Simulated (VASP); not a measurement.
Set up this calculation in VASP 6.6.1, as the native input.

| Quantity | Value |
| --- | --- |
| Task | single point |
| Functional | PBE |
| Potentials or basis | VASP PAW PBE potentials, release 64 (Rb_sv, Cl) |
| Cutoff | 520 eV |
| k mesh | 6 × 6 × 6 |
| Occupations | gaussian, width 0.02 eV |
| Spin | no spin polarisation |
| Dipole correction | no |
| Further INCAR settings | ALGO = Fast; EDIFF = 1e-07; NBANDS = 15 |

The structure of RbCl lies in POSCAR:

```
RbCl
1.0
    4.1184337416      0.0000000000      0.0000000000
    0.0000000000      4.1184337416      0.0000000000
    0.0000000000      0.0000000000      3.9774983138
Rb Cl
1 1
Direct
    0.0000000000      0.0000000000      0.0000000000
    0.5000000000      0.5000000000      0.5000000000
```

Measurements of this composition are mostly on another form, of space group No. 225.

The cell isn't the ideal one: biaxial strain in the a-b plane, c and atoms relaxed: +3.0 %.

One way to write it, as run:

INCAR

```
PREC = Accurate
ENCUT = 520
EDIFF = 1E-7
ISMEAR = 0
SIGMA = 0.02
LREAL = False
LASPH = True
NELM = 100
ALGO = Fast
ISIF = 2
LWAVE = False
LCHARG = False
GGA = PE
NBANDS = 15
```

KPOINTS

```
regular mesh
0
Gamma
  6 6 6
```

Potentials or basis: VASP PAW PBE potentials, release 64 (Rb_sv, Cl).

Command:

```bash
$ cat potpaw_PBE.64/Rb_sv/POTCAR potpaw_PBE.64/Cl/POTCAR > POTCAR
$ mpirun -np 1 vasp_std > vasp.out
```

It gave:

| Property | Result |
| --- | --- |
| Pressure | -0.7 GPa |
| Band gap on the k mesh | 4.45 eV, indirect (least direct gap 4.54 eV) |

Run time: 30 s on 1 thread of Intel(R) Xeon(R) 6975P-C (Granite Rapids) (shared host), peak memory 0.18 GiB.
